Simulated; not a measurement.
# Al₃Cu: a phonon run with cutoff 100 eV

Theory: DFT PBE, scalar-relativistic, plane waves, PAW.

Launched with:
```bash
dft run input.yaml --threads 1 --pin off --max-ram 3072MiB --backend cpu --events-out ev --progress --plain --runs-dir out
```

Input (bare energies are in eV):
```yaml
crystal:
  lattice:
    - [2.8095977613, 0.0, 0.0]
    - [0.0, 2.8095977613, 0.0]
    - [0.0, 0.0, 7.6446201187]
  atoms:
    - { symbol: Al, position: [0.0, 0.0, 0.5] }
    - { symbol: Al, position: [0.5, 0.5, 0.2234703075] }
    - { symbol: Al, position: [0.5, 0.5, 0.7765296925] }
    - { symbol: Cu, position: [0.0, 0.0, 0.0] }
basis:
  ecutwfc: 100
kpoints:
  mp_grid: { grid: [16, 16, 6] }
hamiltonian:
  xc: pbe
scf:
  occupations: { method: fermi_dirac, width: 0.15 }
  max_iter: 100
output:
  eigenvalues: true
phonons:
  method: dfpt
```

From the output:
```
--- Phonons (Γ-DFPT): 6 representative perturbations + reference, on 324 of 1536 k-points (Σ response iterations 32) ---
  k mesh reduced under 4 symmetry operations, with k and −k counted as one. Each operation leaves every solved displacement unchanged or reverses it
  ASR residual: 9.860e-1 → 0.000e0 eV/Å²; symmetrization residual: 9.304e-6 eV/Å²
  ASR residual per site (eV/Å²): 2.23e-2 1.99e-2 1.99e-2 9.86e-1
  Γ frequencies (cm⁻¹): -307.37 -208.62 -208.62 -146.82 -141.67 -141.67 0.00 0.00 0.00 188.22 188.22 273.71
  non-analytic LO–TO correction: not included (Born effective charges unavailable; polar crystals: no LO–TO splitting at Γ)
```

Time: 86 s on 1 thread of AMD EPYC 7R43 64-Core Processor (Zen 3) (shared host), peak memory 0.47 GiB.

Beside the reference run (Cutoff 420 eV, 16×16×6 k-points (Γ-centred), Fermi-Dirac smearing of 0.15 eV. No spin polarisation. Phonons by linear response, acoustic sum rule imposed.), the optical modes at Γ (cm⁻¹, by rank, not all listed, no LO field; i marks imaginary):
| setting | mode 1 | mode 2 | mode 8 | mode 9 |
| --- | --- | --- | --- | --- |
| reference run | 91 | 91 | 238 | 286 |
| cutoff 100 eV | 307i | 209i | 188 | 274 |

In a metal, frequencies and elastic constants depend on the k mesh and the smearing, soft modes and shear constants most.